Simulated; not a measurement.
# How much do the gradients of K2ThMo3O12 depend on the method?

Cell: a refined structure from the COD, its atoms then relaxed with PBE in this cell.

```cif
data_structure
_symmetry_space_group_name_H-M 'P 1'
_symmetry_Int_Tables_number 1
_cell_length_a 10.7114
_cell_length_b 10.7114
_cell_length_c 5.3688
_cell_angle_alpha 102.927
_cell_angle_beta 102.927
_cell_angle_gamma 69.058
_cell_volume 553.68
loop_
_atom_site_label
_atom_site_type_symbol
_atom_site_fract_x
_atom_site_fract_y
_atom_site_fract_z
_atom_site_occupancy
K1 K 0.78945 0.54513 0.42286 1
K2 K 0.45487 0.21055 0.07714 1
K3 K 0.21055 0.45487 0.57714 1
K4 K 0.54513 0.78945 0.92286 1
Th5 Th 0.12838 0.87162 0.75000 1
Th6 Th 0.87162 0.12838 0.25000 1
Mo7 Mo 0.35732 0.64268 0.25000 1
Mo8 Mo 0.64268 0.35732 0.75000 1
Mo9 Mo 0.95410 0.73190 0.10170 1
Mo10 Mo 0.26810 0.04590 0.39830 1
Mo11 Mo 0.04590 0.26810 0.89830 1
Mo12 Mo 0.73190 0.95410 0.60170 1
O13 O 0.96547 0.88600 0.34854 1
O14 O 0.11400 0.03453 0.15146 1
O15 O 0.03453 0.11400 0.65146 1
O16 O 0.88600 0.96547 0.84854 1
O17 O 0.36559 0.48576 0.06456 1
O18 O 0.51424 0.63441 0.43544 1
O19 O 0.63441 0.51424 0.93544 1
O20 O 0.48576 0.36559 0.56456 1
O21 O 0.80285 0.74645 0.88840 1
O22 O 0.25355 0.19715 0.61160 1
O23 O 0.19715 0.25355 0.11160 1
O24 O 0.74645 0.80285 0.38840 1
O25 O 0.99334 0.59246 0.25007 1
O26 O 0.40754 0.00666 0.24993 1
O27 O 0.00666 0.40754 0.74993 1
O28 O 0.59246 0.99334 0.75007 1
O29 O 0.23041 0.68467 0.46078 1
O30 O 0.31533 0.76959 0.03922 1
O31 O 0.76959 0.31533 0.53922 1
O32 O 0.68467 0.23041 0.96078 1
O33 O 0.92098 0.29755 0.10130 1
O34 O 0.70245 0.07902 0.39870 1
O35 O 0.07902 0.70245 0.89870 1
O36 O 0.29755 0.92098 0.60130 1
```

Atoms are numbered from 1 in the order listed; like atoms form one site, named after its first atom.

First run. Method: Kohn–Sham DFT, PBE, plane waves and PAW, scalar-relativistic, 420 eV cutoff, Γ-centred 2×2×4 k-points, Fermi–Dirac smearing 0.02 eV.

```json
{"site": "K", "atom": "1", "V_zz (10²¹ V/m²)": "1.20", "η": "0.69"}
{"site": "Th", "atom": "5", "V_zz (10²¹ V/m²)": "-16.72", "η": "0.94"}
{"site": "Mo7", "atom": "7", "V_zz (10²¹ V/m²)": "2.33", "η": "0.93"}
{"site": "Mo9", "atom": "9", "V_zz (10²¹ V/m²)": "6.24", "η": "0.72"}
{"site": "O13", "atom": "13", "V_zz (10²¹ V/m²)": "3.60", "η": "0.24"}
{"site": "O17", "atom": "17", "V_zz (10²¹ V/m²)": "-2.12", "η": "0.19"}
{"site": "O21", "atom": "21", "V_zz (10²¹ V/m²)": "-2.35", "η": "0.38"}
{"site": "O25", "atom": "25", "V_zz (10²¹ V/m²)": "-2.24", "η": "0.25"}
{"site": "O29", "atom": "29", "V_zz (10²¹ V/m²)": "3.41", "η": "0.66"}
{"site": "O33", "atom": "33", "V_zz (10²¹ V/m²)": "2.99", "η": "0.94"}
```

Second run. The same atoms and settings, except that the functional is r2SCAN and the cutoff is 500 eV.

(1) What does the second run give?

## Answers

(1) 

```csv
site,atom,V_zz,η,change of V_zz
K,1,1.28,0.67,+0.08
Th,5,-17.15,0.92,-0.43
Mo7,7,2.41,0.90,+0.08
Mo9,9,6.16,0.83,-0.08
O13,13,3.78,0.21,+0.18
O17,17,-2.25,0.27,-0.13
O21,21,-2.53,0.49,-0.18
O25,25,-2.45,0.23,-0.21
O29,29,3.58,0.67,+0.17
O33,33,3.12,0.95,+0.13
```

The largest change of V_zz is on Th, from -16.72 to -17.15. In per cent, |V_zz| changes by +7 on K, +3 on Th, -1 to +3 on Mo, +4 to +9 on O (all sites that start above 0.5).

Spin–orbit coupling is left out, which shifts gradients on Th by tens of per cent.
For the second run: The largest force is 0.5 eV/Å, so the atoms aren't at the calculated equilibrium and relaxing them would move these values.

Of two timed runs behind this (inputs of 36 atoms), the shorter took 2.4 min of wall time and the longer 3.8 min, on one thread of Intel Xeon 6975P-C (Granite Rapids). Launch command: `dft run input.yaml --threads 1 --pin off --max-ram 3072MiB --backend cpu --events-out ev --progress --plain --runs-dir out`. The hosts were shared, and the program was a development build.
